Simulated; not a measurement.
**Ionic part of the dielectric constant of YOF, mode by mode**

These are results of DFT PBE, scalar-relativistic, plane waves, PAW, not measurements. Cutoff 420 eV, 6×6×6 k-points (Γ-centred), fixed occupations. No spin polarisation. Phonons by linear response, acoustic sum rule imposed.

Symmetry: R-3m, No. 166, trigonal system. Conventional cell: a = 3.820 Å, b = 3.820 Å, c = 19.109 Å, α = 90.00°, β = 90.00°, γ = 120.00°. Y (site symmetry 3m) has 4 O at 2.27 to 2.28 Å and 4 F at 2.45 to 2.47 Å as nearest neighbours. Around O (site symmetry 3m) lie 4 Y at 2.27 to 2.28 Å. F (site symmetry 3m) has 4 Y at 2.45 to 2.47 Å and 3 F at 2.61 Å and 3 O at 2.74 Å as nearest neighbours.

The primitive cell has V = 80.48 Å³ and ε∞,yy = 3.499. Each polar mode adds Δε = (4.92064×10⁷/V)·S/ν² along y, with S its oscillator strength in e²/amu, ν in cm⁻¹ and V in Å³.

Question: From these modes, find each Δε and ε0,yy.
```tsv
ν (cm⁻¹)	S_yy (e²/amu)
212.3	0.6058
391.8	0.6314
```

Answer:
| ν (cm⁻¹) | Δε |
| --- | --- |
| 212.3 | 8.22 |
| 391.8 | 2.51 |

The sum is 10.733, so ε0,yy = 14.23; the run's tensor has 14.23.

Question: Where do the longitudinal modes lie for a wave vector along y?

Answer: At 292, 574 cm⁻¹. The Lyddane–Sachs–Teller product Π(ν_LO/ν_TO)² = 4.07 matches ε0/ε∞ = 4.07.

Cost: 1 run of about 2.1 core-minutes, on AMD EPYC 9R45 (Zen 5) (shared hosts).

The ionic contribution outweighs the electronic one in the basal plane, and most of it comes from the mode at 212.3 cm⁻¹. The two oscillator strengths are almost equal, so the difference between 8.22 and 2.51 reflects lattice stiffness, not polarity: a softer mode is displaced further by the same field. Since O and F have similar masses, the frequency gap probably stems from the bonding, with the shorter, more strongly charged Y–O contacts stiffening the upper mode and the longer Y–F contacts leaving the lower one softer; eigenvectors would be needed to confirm this.

The longitudinal shifts run the other way, the upper mode moving further, to 574 cm⁻¹. This is no contradiction, because the macroscopic field of the lower mode is screened by the ionic response of the upper one as well as by the electrons, whereas the upper mode is too fast for the lower one to follow effectively. By trigonal symmetry the value holds for every direction in the plane, but it doesn't fix the response along the c axis.
